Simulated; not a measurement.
# ZrO2: gradients before and after relaxing the atoms

Start: an entry of the Crystallography Open Database (COD), taken as it stands.

```cif
data_ZrO2
_symmetry_space_group_name_H-M 'Pca2_1'
_symmetry_Int_Tables_number 29
_cell_length_a 5.2600
_cell_length_b 5.0680
_cell_length_c 5.0770
_cell_angle_alpha 90.000
_cell_angle_beta 90.000
_cell_angle_gamma 90.000
loop_
_atom_site_label
_atom_site_type_symbol
_atom_site_symmetry_multiplicity
_atom_site_Wyckoff_symbol
_atom_site_fract_x
_atom_site_fract_y
_atom_site_fract_z
Zr Zr 4 a 0.9700 0.7330 0.7500
O5 O 4 a 0.6390 0.9320 0.8940
O9 O 4 a 0.7710 0.4630 0.0000
```

One atom of each set is listed.

Computed with an electronic-structure code: DFT, PBE, plane waves and PAW, scalar-relativistic, 420 eV cutoff, Γ-centred 6×6×6 k-points, Fermi–Dirac smearing 0.02 eV.

The largest force at the start is 0.24 eV/Å. Relaxing the ions at fixed cell moves them by 0.049 Å at most (atom 5, O) and 0.033 Å rms. End positions:

Zr (0.9690, 0.7329, 0.7535)
O5 (0.6315, 0.9287, 0.8894)
O9 (0.7672, 0.4610, 0.0011)

```csv
site,moved (Å),first shell before,first shell after,V_zz before (10²¹ V/m²),η before
Zr,0.019,7 O at 2.05–2.26 Å,7 O at 2.04–2.26 Å,-4.35,0.88
O5,0.049,3 Zr at 2.05–2.15 Å,3 Zr at 2.04–2.16 Å,-2.35,0.61
O9,0.023,4 Zr at 2.11–2.26 Å,4 Zr at 2.13–2.26 Å,2.00,0.13
```

Q: How do the gradients change?

A: 

```
site  V_zz after  η after  change of V_zz
  Zr        4.42     0.82               –
  O5       -2.53     0.65           -0.18
  O9        2.09     0.23           +0.09
```

The largest change of V_zz along a kept axis is on O5, from -2.35 to -2.53. The whole tensor moves most on Zr, by 1.49 along its most changed direction. In per cent, |V_zz| changes by +4 to +8 on O (all sites that start above 0.5, bar those whose gradient vanishes or changes sign or whose main axis turns by over 40°). On Zr the largest principal value lies along another axis in the second run, so the two V_zz can't be compared directly.

At this cell the PBE pressure is 6 GPa, so with PBE the cell would grow if it were relaxed. Without spin–orbit coupling (the program notes it for Zr) the gradients can shift by some per cent, and by up to a factor of two, as the program warns.

Time and hardware: of two timed runs behind this (inputs of 12 atoms), the shorter needed 4.7 s of wall time and the longer 15 s, on 4 threads of AMD EPYC 9R45 (Zen 5). Launch command: `dft run input.yaml --threads 4 --pin off --max-ram 8192MiB --backend cpu --events-out ev --progress --plain --runs-dir out`. The hosts were shared, and the program was a development build.
